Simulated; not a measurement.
Si₃N₄: field gradients at two levels of theory

Cell: an entry of the Crystallography Open Database (COD), its atoms then relaxed with PBE in this cell.

Space group P31c (No. 159); a = 7.7853, c = 5.6431 Å, γ = 120.00°.

| site | Wyckoff | site symmetry | x | y | z |
| --- | --- | --- | --- | --- | --- |
| Si1 | 6c | 1 | 0.0824 | 0.5120 | 0.6830 |
| Si7 | 6c | 1 | 0.2535 | 0.1675 | 0.4755 |
| N13 | 2a | 3.. | 0.0000 | 0.0000 | 0.4764 |
| N15 | 2b | 3.. | 0.3333 | 0.6667 | 0.6260 |
| N17 | 6c | 1 | 0.6557 | 0.6101 | 0.4559 |
| N23 | 6c | 1 | 0.3154 | 0.3187 | 0.7221 |

One atom of each set is listed.

First run. Method: Kohn–Sham DFT, PBE, plane waves and PAW, scalar-relativistic, 420 eV cutoff, Γ-centred 4×4×5 k-points, Fermi–Dirac smearing 0.02 eV.

| site | V_zz (10²¹ V/m²) | η |
| --- | --- | --- |
| Si1 | -1.55 | 0.97 |
| Si7 | 0.87 | 0.72 |
| N13 | -5.58 | 0.00 |
| N15 | -3.88 | 0.00 |
| N17 | -4.65 | 0.12 |
| N23 | -4.48 | 0.11 |

Second run. The same atoms and settings, except that the functional is r2SCAN and the cutoff is 500 eV.

**Question.** What does the second run give?

**Answer.** 

| site | V_zz | η | change of V_zz |
| --- | --- | --- | --- |
| Si1 | -1.57 | 0.97 | -0.02 |
| Si7 | 0.88 | 0.76 | +0.01 |
| N13 | -5.69 | 0.00 | -0.11 |
| N15 | -3.82 | 0.00 | +0.06 |
| N17 | -4.62 | 0.12 | +0.03 |
| N23 | -4.52 | 0.11 | -0.04 |

The largest change of V_zz is on N13, from -5.58 to -5.69. In per cent, |V_zz| changes by +1 on Si, -2 to +2 on N (all sites that start above 0.5).

The database positions were far from equilibrium, so the relaxed structure may not be the compound's real one.

Cost: of two timed runs behind this (inputs of 28 atoms), the shorter took 2.2 min of wall time and the longer 3.8 min, on one thread of Arm Neoverse V1. Launch command: `dft run input.yaml --threads 1 --pin off --max-ram 2560MiB --backend cpu --events-out ev --progress --plain --runs-dir out`. The hosts were shared, and the program was a development build.
